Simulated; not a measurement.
Single points with r2SCAN, PAW, spin-restricted, at the geometries given.

Task: Rank them by formation energy per atom at these unrelaxed geometries, against the elements' usual phases, most negative first.
A.
LaB2C2 (500 eV, 6×6×9 mesh on the cell that ran, as a rule the primitive one, fermi-dirac 0.1 eV)
Space group P4/mbm (No. 127). a = 5.431 Å, b = 5.431 Å, c = 3.980 Å, α = 90.00°, β = 90.00°, γ = 90.00°
```tsv
atom	site	symmetry	x	y	z
La	2a	4/m..	0.0000	0.0000	0.0000
B	4h	m.2m	0.3613	0.8613	0.5000
C	4h	m.2m	0.1601	0.6601	0.5000
```
B.
ThSb (500 eV, 9×9×9 mesh on the cell that ran, as a rule the primitive one, fermi-dirac 0.0108 eV)
```
Th Sb
1.0
     0.00000    3.09824    3.09824
     3.09824    0.00000    3.09824
     3.09824    3.09824    0.00000
Th Sb
1 1
Direct
  0.00000 0.00000 0.00000
  0.50000 0.50000 0.50000
```
C.
Ge2Os (500 eV, 9×9×9 mesh on the cell that ran, as a rule the primitive one, fermi-dirac 0.1 eV)
Space group I4_1/amd:1 (No. 141). a = 3.862 Å, b = 3.862 Å, c = 13.009 Å, α = 90.00°, β = 90.00°, γ = 90.00°
```csv
atom,site,symmetry,x,y,z
Ge,8e,2mm.,0.5000,0.5000,0.9150
Os,4a,-4m2,0.0000,0.0000,0.0000
```

Result: B (-1.03 eV), A (-0.52 eV), C (1.89 eV).

Origins: ThSb, a known structure type with other elements, at an estimated volume; LaB2C2, a database entry at a rescaled volume; Ge2Os, a known structure type with other elements, at an estimated volume.

Timing: 3 timed runs behind this (inputs of 2 to 10 atoms) took 15 s to 2.8 min of wall time each, on one thread (processor not recorded). The program was a development build.
